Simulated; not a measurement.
**Zn$_{3}$Cu: what symmetry allows forces and stress to be**

```xyz
4
Lattice="1.4863 -2.1415 0.0000 1.4848 2.1405 0.0000 0.0000 0.0000 8.6637" Properties=species:S:1:pos:R:3 pbc="T T T"
Zn    1.4855   -0.0005    6.5968
Zn    0.0000    0.0000    4.2443
Zn    1.4855   -0.0005    2.0780
Cu    0.0000    0.0000    0.0764
```

The calculation used DFT PBEsol, scalar-relativistic, plane waves, PAW.

Cutoff 420 eV; k points 14×14×4 on the computed 4-atom cell (Γ-centred); Gaussian smearing, width 0.10 eV; no spin polarisation.

This distorted cell has space group P2, with 2 operations.

Without a calculation: in which directions can each atom feel a force?

A force must be left unchanged by every operation that keeps its atom in place, so it lies in the space that those operations leave fixed. Atoms that the group maps onto each other feel forces of one size.
```
atom site symmetry operations at the site equivalent to atom allowed force (Cartesian)
 Zn1              2                       2                   1   along (0.00, 0.00, 1.00)
 Zn2              2                       2                   2   along (0.00, 0.00, 1.00)
 Zn3              2                       2                   3   along (0.00, 0.00, 1.00)
 Cu4              2                       2                   4   along (0.00, 0.00, 1.00)
```

That leaves 4 independent force components of 12, tied by 1 condition that the forces sum to zero, so 3 remain. A relaxation in this cell that keeps the symmetry moves the atoms in these directions alone.

And the stress tensor?

It must be invariant under the point group, which leaves 4 independent components: yz, xz vanish.

Do the computed values obey this?

Yes. Forces (eV/Å):
```
Zn1  0.000  0.000  0.147
Zn2  0.000  0.000  0.359
Zn3  0.000  0.000 -0.145
Cu4  0.000  0.000 -0.361
```

Stress (GPa, compression positive, xx yy zz yz xz xy): -3.96 -2.34 -6.79 0.00 0.00 0.01. The program imposes the same operations on density, forces and stress, so this confirms the analysis and is no independent test of the calculation.

The PBEsol single point behind this (4 atoms in its input) needed 90 s of wall time on one thread (processor not recorded). The command was `dft run input.yaml --threads 1 --pin off --max-ram 1331MiB --backend cpu --events-out ev --progress --plain --runs-dir out`. The program was a development build.
